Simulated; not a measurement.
The system is CdH2O2.

```
Cd O H
1.0
     3.51553    0.00000    0.00000
    -1.75776    3.04453    0.00000
     0.00000    0.00000    4.64298
Cd O H
1 2 2
Direct
  0.00000 0.00000 0.00000
  0.33333 0.66667 0.24063
  0.66667 0.33333 0.75937
  0.33333 0.66667 0.44904
  0.66667 0.33333 0.55096
```

The cell comes from a database or a generator and needn't be the stable form of this composition.

| Item | Value |
| --- | --- |
| Program | unnamed code |
| Task | relaxation of cell and atoms |
| Functional | PBE |
| Potentials or basis | built-in PAW |
| Cutoff | 420 eV (not typed: the program's choice for these potentials) |
| k mesh | 7 × 7 × 5 |
| Occupations | fermi-dirac, width 0.05 eV |
| Spin | no spin polarisation |

At the start: volume 9.94 Å³/atom.

Q: How do energy, volume and symmetry change on relaxing?

A: It ends after 11 steps and the volume is 10.68 Å³/atom (+7.5 %); space group P-3m1 (No. 164, to 0.05 Å).

The path:
| step | energy change (eV) | largest force (eV/Å) | volume (Å³) |
| --- | --- | --- | --- |
| 1 | 0.0000 | 0.2457 | 49.69 |
| 2 | -0.0008 | 0.1223 | 53.97 |
| 3 | -0.0136 | 0.0732 | 52.76 |
| 4 | -0.0143 | 0.0374 | 52.64 |
| 5 | -0.0142 | 0.0009 | 52.65 |
| 6 | -0.0294 | 0.0050 | 52.65 |
| 7 | -0.0284 | 0.0092 | 53.11 |
| 8 | -0.0278 | 0.0029 | 53.31 |
| 9 | -0.0303 | 0.0014 | 53.31 |
| 10 | -0.0300 | 0.0013 | 53.41 |
| 11 | -0.0302 | 0.0012 | 53.41 |

Final structure:
```yaml
crystal:
  lattice:
    - [3.57573, 0.00000, 0.00000]
    - [-1.78787, 3.09668, 0.00000]
    - [0.00000, 0.00000, 4.82334]
  atoms:
    - { symbol: Cd, position: [0.00000, 0.00000, 0.00000] }
    - { symbol: O, position: [0.33333, 0.66667, 0.22867] }
    - { symbol: O, position: [0.66667, 0.33333, 0.77133] }
    - { symbol: H, position: [0.33333, 0.66667, 0.43037] }
    - { symbol: H, position: [0.66667, 0.33333, 0.56963] }
```

Caveat: the plane-wave basis is chosen anew once the cell has moved, so the energies of steps on either side of that aren't comparable; the pressure holds a Pulay correction of +0.6 GPa for the finite cutoff.

Timing: the PBE cell relaxation behind this (5 atoms in its input) needed 14 s of wall time on 2 threads of Arm Neoverse V2, with a peak memory of 0.34 GiB. Launch command: `dft run input.yaml --threads 2 --pin off --max-ram 5632MiB --backend cpu --events-out ev --progress --plain --runs-dir out`. The host was shared, and the program was a development build.
